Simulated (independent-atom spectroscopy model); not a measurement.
# Microprobe k-ratios of LiZnSb

Material: LiZnSb, density 5.31 g/cm³ (from a DFT-relaxed cell). k-ratios are calculated against notional pure-element standards by Monte Carlo with 8000 tracks; absorption is included, secondary fluorescence is not, and H to Be give no line.

Input settings:

```yaml
task: "epma"
elements: ["Li", "Zn", "Sb"]
counts: [1, 1, 1]
density: 5.31   # g/cm^3
beam_energy: 20.0   # keV
take_off_angle: 40   # deg
```

Beam 20 keV at normal incidence, take-off angle 40°.

| line | mass share (%) | k-ratio | k / mass fraction | escaping fraction | mean depth (nm) |
| --- | --- | --- | --- | --- | --- |
| Zn Kα | 33.7 | 0.352 | 1.04 | 0.95 | 390 |
| Sb Lα | 62.7 | 0.597 | 0.95 | 0.85 | 490 |

Run: 0.57 s of CPU time on 1 thread of Intel(R) Xeon(R) Processor @ 2.60GHz (shared host), peak memory 0.87 GiB. The time includes the standards where they had not yet been cached.
